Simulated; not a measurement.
## O on a N site in GaN

The calculation used DFT PBE, scalar-relativistic, plane waves, PAW. Run with 420 eV cutoff, 2×2×2 k-mesh, Gaussian smearing of 0.01 eV, collinear spin in charge 0 alone.

Host crystal, relaxed:

```
CELL_PARAMETERS angstrom
3.21837 0.00000 0.00000
-1.60919 2.78719 0.00000
0.00000 0.00000 5.24317
ATOMIC_POSITIONS crystal
Ga 0.66667 0.33333 0.49913
Ga 0.33333 0.66667 0.99913
N 0.66667 0.33333 0.87587
N 0.33333 0.66667 0.37587
```

Supercell of 72 atoms, rows in host cell vectors: -3 -3 0; 3 0 0; 0 0 2. Atoms relax at the host's cell from a start displaced at random by 0.06 Å near the defect, so other minima may exist. The cell is small, so energies carry finite-size errors of tenths of an eV. The host's Kohn–Sham gap is 1.71 eV. Atoms are taken from and returned to the elements' standard states. Charged cells are corrected for image charges with the computed static dielectric tensor (mean 10.9) and aligned with the host's potential at far atoms (alignment terms reach 0.02 eV). No band-filling term is added, and the Fermi level counts from the host's valence band top.

Defect: O on a N site at (0.667, 0.333, 0.876) of the host cell.

(1) What is the formation energy of the neutral defect?

(2) Does the neutral defect carry a moment, and how do its surroundings relax?

(3) Charges +1, 0 were computed. Which is stable where in the gap?

Results:

(1) -1.00 eV.

(2) It changes the cell's moment by 0.25 μB (a fraction, from partly filled bands). The nearest neighbours before are 3 Ga at 1.97 Å, 1 Ga at 1.98 Å; after relaxation the atoms near the site are 3 Ga at 2.04 Å, 1 Ga at 2.06 Å; the largest move is 0.09 Å.

(3) Among the charges computed the stable one is +1 at the valence band top and stays so across the gap. In charge 0 the extra carrier would gain by moving to a band edge of the host, so it isn't bound in the gap. In charge 0 the cell has partly filled bands: a level of the defect may be part filled, the carrier may sit in the host's bands, or levels may cross between the k points, so transitions that involve it are doubtful. Levels between neighbouring charges: (+1/0) 2.36 eV.

Cost: 3 runs of about 120 core-minutes in all, on Intel Xeon Processor @ 2.50GHz (Skylake/Cascade Lake) (shared hosts).